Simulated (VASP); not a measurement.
GaP, 4 atoms in the cell. The structure is hexagonal, space group P6_3mc (No. 186). The conventional cell has a = 3.842 Å, b = 3.842 Å, c = 6.333 Å, α = 90.00°, β = 90.00°, γ = 120.00°. Ga (site symmetry 3m) is surrounded by 4 P at 2.36 to 2.37 Å. P (site symmetry 3m) has 4 Ga at 2.36 to 2.37 Å as nearest neighbours. Measurements of this composition are mostly on another form, of space group No. 216.

| Quantity | Value |
| --- | --- |
| Program | VASP 6.6.1 |
| Task | phonons |
| Functional | LDA |
| Potentials or basis | VASP PAW LDA potentials, release 64 (Ga_d, P) |
| Cutoff | 520 eV |
| k mesh | 5 × 5 × 3 |
| Occupations | gaussian, width 0.01 eV |
| Spin | no spin polarisation |
| Dipole correction | no |
| Further INCAR settings | ALGO = Fast; EDIFF = 1e-08; IBRION = 8; NSW = 1 |

Potentials or basis: VASP PAW LDA potentials, release 64 (Ga_d, P).

Launch:

```bash
$ cat potpaw_LDA.64/Ga_d/POTCAR potpaw_LDA.64/P/POTCAR > POTCAR
$ mpirun -np 1 vasp_std > vasp.out
```

Hardware: 1 thread of Intel(R) Xeon(R) 6975P-C (Granite Rapids), with other jobs on the host.

Question: How long does it take, and how much memory?

Answer: Run time: 5.5 min on 1 thread of Intel(R) Xeon(R) 6975P-C (Granite Rapids), with other jobs on the host, peak memory 0.31 GiB. Counts: scf iterations 162, k points 10.
